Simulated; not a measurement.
SnS: what symmetry allows forces and stress to be

```
CELL_PARAMETERS angstrom
1.87518 -5.48252 0.00000
2.10478 5.56548 0.00000
0.00000 0.00000 4.04371
ATOMIC_POSITIONS crystal
Sn 0.88822 0.14089 0.25000
Sn 0.11178 0.85911 0.75000
S 0.66680 0.37512 0.25000
S 0.33320 0.62488 0.75000
```

Computed with DFT PBEsol, scalar-relativistic, plane waves, PAW.

Cutoff 420 eV; k points 8×8×8 on the computed 4-atom cell (Γ-centred); Gaussian smearing, width 0.02 eV; no spin polarisation.

This distorted cell has space group P2_1/m, with 4 operations.

Q: Without a calculation: in which directions can each atom feel a force?

A: A force must be left unchanged by every operation that keeps its atom in place, so it lies in the space that those operations leave fixed. Atoms that the group maps onto each other feel forces of one size.
```json
{"atom": "Sn1", "site symmetry": "m", "operations at the site": "2", "equivalent to atom": "1", "allowed force (Cartesian)": "in the plane normal to (0.00, 0.00, 1.00)"}
{"atom": "Sn2", "site symmetry": "m", "operations at the site": "2", "equivalent to atom": "1", "allowed force (Cartesian)": "in the plane normal to (0.00, 0.00, 1.00)"}
{"atom": "S3", "site symmetry": "m", "operations at the site": "2", "equivalent to atom": "3", "allowed force (Cartesian)": "in the plane normal to (0.00, 0.00, 1.00)"}
{"atom": "S4", "site symmetry": "m", "operations at the site": "2", "equivalent to atom": "3", "allowed force (Cartesian)": "in the plane normal to (0.00, 0.00, 1.00)"}
```

That leaves 4 independent force components of 12. A relaxation in this cell that keeps the symmetry moves the atoms in these directions alone.

Q: And the stress tensor?

A: It must be invariant under the point group, which leaves 4 independent components: yz, xz vanish.

Q: Do the computed values obey this?

A: Yes. Forces (eV/Å):
```
Sn1 -0.063 -0.570  0.000
Sn2  0.063  0.570  0.000
S3  -0.415  0.392  0.000
S4   0.415 -0.392  0.000
```

Stress (GPa, compression positive, xx yy zz yz xz xy): 3.03 5.10 2.45 0.00 0.00 -1.31. The program imposes the same operations on density, forces and stress, so this confirms the analysis and is no independent test of the calculation.

This form isn't the usual stable structure of the compound, though it has been observed.

The PBEsol single point behind this (4 atoms in its input) took 43 s of wall time on one thread (processor not recorded). The command was `dft run input.yaml --threads 1 --pin off --max-ram 1331MiB --backend cpu --events-out ev --progress --plain --runs-dir out`. The program was a development build.
